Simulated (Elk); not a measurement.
Fe under changes of volume

One of the cells (12.259 Å³/atom); the others are scaled copies at fixed shape and fractional positions:

```
Fe
1.0
    -1.45256    1.45256    1.45256
     1.45256   -1.45256    1.45256
     1.45256    1.45256   -1.45256
Fe
1
Direct
  0.00000 0.00000 0.00000
```

| Quantity | Value |
| --- | --- |
| Program | Elk 11.2.3 (patched build) |
| Functional | PBE |
| Potentials or basis | APW+lo converged |
| rgkmax | 10 |
| k mesh | 13 × 13 × 13 |
| Occupations | fermi-dirac, width 0.05 eV |
| Spin | collinear spin, ferromagnetic start |
| Seed fields in the spheres | [3.0] a.u. |

```csv
volume (Å³/atom),energy over the lowest point (meV/atom),moment (μB per cell)
11.298,0.00,2.11
11.538,3.32,2.15
11.778,12.30,2.18
12.259,42.18,2.32
12.499,61.51,2.39
12.740,?,?
```

Task: What does the run at 12.740 Å³/atom give?

Result: Energy over the lowest point 82.23 meV/atom; moment 2.50 μB per cell.

Worked out: A Birch-Murnaghan fit of order 3 (a polynomial in V^(-2/3)) to the other rows has its minimum at 11.29 Å³/atom, just outside them, with B0 = V·E''(V) = 214 GPa (rough, since the energies scatter). It gives 82.80 meV/atom at 12.740 Å³/atom, against the run's 82.23. A parabola through the other rows of the moment, of slope 0.407 μB per Å³/atom there, extrapolates to 2.49 μB, against the run's 2.50.

Energies are extrapolated to zero smearing.

Caveats: no other magnetic states were tried.

Cost: 6 timed runs behind this (PBE equation of state) took 40 to 43 s of wall time each (median 40 s), on 4 threads of Arm Neoverse V2. Launch command: `OMP_NUM_THREADS=4 elk`. The hosts were shared, so the times are rough.
